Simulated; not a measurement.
# Compressing AlGaP2: a fit and a missing row

AlGaP2, P-4m2, a = 3.896 Å, c = 5.502 Å. The structure is a Materials Project entry; whether it is the stable form wasn't checked. The program: PBE, PAW, 420 eV, Γ-centred 8×8×6 mesh on 4 atoms, Gaussian smearing 0.02 eV; no spin polarisation. Shape and atoms are relaxed at each volume; pressure is positive in compression.

| V (Å³/atom) | P (GPa) |
| --- | --- |
| 18.374 | ? |
| 19.000 | 9.25 |
| 19.627 | 5.68 |
| 20.253 | 2.63 |
| 20.879 | 0.03 |
| 21.506 | -2.19 |
| 22.132 | -4.07 |
| 22.967 | -6.14 |

Task: Take V0 = 20.879 Å³/atom, count pressures from its P0 = 0.03 GPa, fit the third-order Birch–Murnaghan form to the other rows, and predict the missing pressure.

Result: With the Eulerian strain f = ½[(V0/V)^(2/3) − 1] and y = (P − P0)/[3f(1 + 2f)^(5/2)], the form is the line y = B0 + 1.5 B0 (B0′ − 4) f. Rows (f, y): 0.03244, 81.0; 0.02104, 80.7; 0.01025, 80.4; -0.00977, 79.6; -0.01905, 79.1; -0.03078, 78.3. Means f = 0.0006883, y = 79.850; Σ(Δf)² = 0.003003, ΣΔfΔy = 0.1253; the slope is their ratio. y = 79.82 + 41.71 f GPa, so B0 = 79.8 GPa and B0′ = 4 + 2 × (41.71)/(3 × 79.82) = 4.35. At V = 18.374, f = 0.04447, y = 81.67 and P = 13.51 GPa. The run gave 13.45 GPa, so the fit is 0.06 GPa too high, a small miss on the scale of the series.

Wall-clock times with 4 atoms in the input, where recorded: PBE cell relaxation, 13 s on one thread of AMD EPYC 9R45 (Zen 5); PBE fixed-volume relaxation (7 runs), 26 to 31 s each on one thread of Arm Neoverse V2. Each time covers all that its run computed. The hosts were shared, and the program was a development build.
